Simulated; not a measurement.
## GaN: C on a N site

Theory: DFT PBE, scalar-relativistic, plane waves, PAW. (420 eV cutoff, 2×2×2 k-mesh, shifted by half a step, Gaussian smearing of 0.01 eV, collinear spin in charge 0 alone)

Host crystal, relaxed:

```xyz
4
Lattice="3.2184 0.0000 0.0000 -1.6092 2.7872 0.0000 0.0000 0.0000 5.2432" Properties=species:S:1:pos:R:3 pbc="T T T"
Ga    1.6092    0.9291    2.6170
Ga    0.0000    1.8581    5.2386
N     1.6092    0.9291    4.5923
N     0.0000    1.8581    1.9707
```

Supercell of 36 atoms, rows in host cell vectors: 1 2 -1; 1 -1 -1; -2 -1 -1. Atoms relax at the host's cell from a start displaced at random by 0.05 Å near the defect, so other minima may exist. The cell is small, so energies carry finite-size errors of tenths of an eV. The host's Kohn–Sham gap is 1.71 eV. Atoms are taken from and returned to the elements' standard states. Charged cells are corrected for image charges with the computed static dielectric tensor (mean 10.9) and aligned with the host's potential at far atoms (alignment terms reach 0.19 eV). No band-filling term is added, and the Fermi level counts from the host's valence band top.

Starting moments were lost in some runs.

Defect: C on a N site set at (0.667, 0.333, 0.876) of the host cell. Before relaxation its nearest neighbours are 3 Ga at 1.97 Å, 1 Ga at 1.98 Å.

| charge | E_f at the valence band top (eV) | over the neutral state (eV) | moment (μB) | largest move (Å) | atoms near the site |
| --- | --- | --- | --- | --- | --- |
| +1 | 3.53 | 0.09 | 0.00 | 0.04 | 1 Ga at 1.96 Å, 3 Ga at 2.00 Å |
| 0 | 3.45 | 0.00 | 0.00 | 0.03 | 1 Ga at 1.96 Å, 3 Ga at 1.97 Å |
| -1 | 3.84 | 0.39 | 0.00 | 0.03 | 3 Ga at 1.94 Å, 1 Ga at 1.95 Å |

Among the charges computed the stable one is 0 at the valence band top, changing to -1 at 0.39 eV. In charge +1 the extra carrier would gain by moving to a band edge of the host, so it isn't bound in the gap. In charge +1, 0 the cell has partly filled bands: a level of the defect may be part filled, the carrier may sit in the host's bands, or levels may cross between the k points, so transitions that involve it are doubtful.

Cost: 7 of the runs behind this (inputs of 2 to 36 atoms) took 2.5 s to 1.7 min of wall time each (median 28 s), on 1 to 4 threads of Intel Xeon 6975P-C (Granite Rapids) or virtual AMD Turin (Zen 5), where recorded. For example: PBE single point, 6.8 s on 4 threads; PBE relaxation (3 runs), 54 s to 1.7 min each on 4 threads. Launch command of the longest: `dft run input.yaml --threads 4 --pin off --max-ram 10240MiB --backend cpu --events-out ev --progress --plain --runs-dir out`. The times give a sense of scale, and aren't a controlled comparison. Some machines were shared, so the times are rough. The program was a development build.
